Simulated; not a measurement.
# YN: changing the pressure

The cell as given:

The structure is cubic, space group Fm-3m (No. 225). The conventional cell has a = 4.877 Å, b = 4.877 Å, c = 4.877 Å, α = 90.00°, β = 90.00°, γ = 90.00°. Y (site symmetry m-3m) has 6 N at 2.44 Å as nearest neighbours. N (site symmetry m-3m) has 6 Y at 2.44 Å as nearest neighbours.

Kept alike: task relaxation of cell and atoms; functional PBEsol; k mesh 9 × 9 × 9; occupations fermi-dirac, width 0.05 eV; no spin polarisation. Program: an electronic-structure code, all-electron LAPW, scalar-relativistic. The mesh is that of the run's cell of 2 atoms. No spin-orbit coupling.

```csv
"pressure, P (GPa)",volume (Å³/atom)
0,14.324
5,13.931
10,13.589
20,13.012
30,12.535
```

The relaxations keep at least the cell's symmetry (Fm-3m). The runs follow the start's structure, whether or not it is the stable one at these pressures. P is the pressure aimed at, which the runs meet within some hundredths to tenths of a GPa.

Problem. What does the pressure change here?

Solution. The volume falls from 14.324 to 12.535 Å³/atom between 0 and 30 GPa. The volume falls ever more slowly, since the solid stiffens under load. At the pressures aimed at, which the runs meet within some tenths of a GPa, the step from 0 to 5 GPa gives a mean bulk modulus near 180 GPa, the last step 268 GPa.

Timing: 5 timed runs behind this (PBEsol cell relaxation; inputs of 2 atoms) needed 25 to 35 s of wall time each (median 32 s), on one thread of Arm Neoverse N1. Launch command: `dft run input.yaml --threads 1 --pin off --max-ram 3072MiB --backend cpu --events-out ev --progress --plain --runs-dir out`. The hosts were shared, so the times are rough. The program was a development build.
